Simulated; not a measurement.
# CdCl₂: levels along high-symmetry lines

```
CELL_PARAMETERS angstrom
1.92673 1.11240 5.81921
-1.92673 1.11240 5.81921
0.00000 -2.22479 5.81921
ATOMIC_POSITIONS crystal
Cd 0.00000 0.00000 0.00000
Cl 0.75000 0.75000 0.75000
Cl 0.25000 0.25000 0.25000
```

Atom numbers follow the list: Cd1, Cl2, Cl3.

The cell is COD entry 1011332, as deposited and not checked against the literature; nothing was relaxed. It is an old determination, and later ones may differ.

All numbers below come from DFT, PBE, all-electron LAPW, scalar-relativistic.

Sampling and basis: a Γ-centred 9×9×9 k mesh, Fermi–Dirac smearing of 0.01 eV, basis error target 0.5 meV/atom, no spin polarisation.

Points in fractions of the reciprocal vectors of this cell: Γ (0, 0, 0), T (0.5, 0.5, 0.5), H2 (0.809, 0.191, 0.5), H0 (0.5, -0.191, 0.191), L (0.5, 0, 0), S0 (0.346, -0.346, 0), S2 (0.654, 0, 0.346), F (0.5, 0, 0.5). The path joins them by straight lines in the order Γ–T–H2–H0–L–Γ–S0–S2–F; legs that retrace an earlier one aren't tabulated. Energies are in eV from the top of the valence band.

Problem. Is there a gap, and where are the band edges?

Solution. 3.41 eV, indirect from F (0.5, 0, 0.5) to Γ.

Problem. List the levels between -14 and 8 eV at the symmetry points.

Solution. 
Γ: -13.74, -13.02, -6.54 (×2), -6.39, -6.14 (×2), -3.04, -0.63 (×2), -0.23 (×2), -0.20, 3.41, 6.17
T: -13.56, -13.24, -6.54 (×2), -6.33, -6.14 (×2), -2.45, -1.36, -0.77 (×2), -0.10 (×2), 4.53, 6.23
H2: -13.12, -13.11, -6.30, -6.27, -6.15, -6.13, -6.09, -3.32, -2.39, -1.99, -1.64, -0.48, -0.35, 5.13
H0: -13.12, -13.11, -6.30, -6.27, -6.15, -6.13, -6.09, -3.32, -2.39, -1.99, -1.64, -0.48, -0.35, 5.13
L: -13.19, -13.10, -6.45, -6.39, -6.19, -6.03, -5.98, -3.13, -2.55, -1.55, -1.40, -0.69, -0.37, 4.93, 7.36
S0: -13.12, -13.11, -6.29, -6.28, -6.14, -6.13, -6.10, -3.30, -2.26, -2.18, -1.64, -0.48, -0.37, 5.16
S2: -13.12, -13.11, -6.29, -6.28, -6.14, -6.13, -6.10, -3.30, -2.26, -2.18, -1.64, -0.48, -0.37, 5.16
F: -13.17, -13.13, -6.44, -6.40, -6.14, -6.03, -5.98, -3.44, -2.88, -1.61, -1.14, -0.09, 0.00, 4.38, 6.56

Cost: the run behind this (3 atoms in its input) took 48 s of wall time on one thread (processor not recorded). The program was a development build.
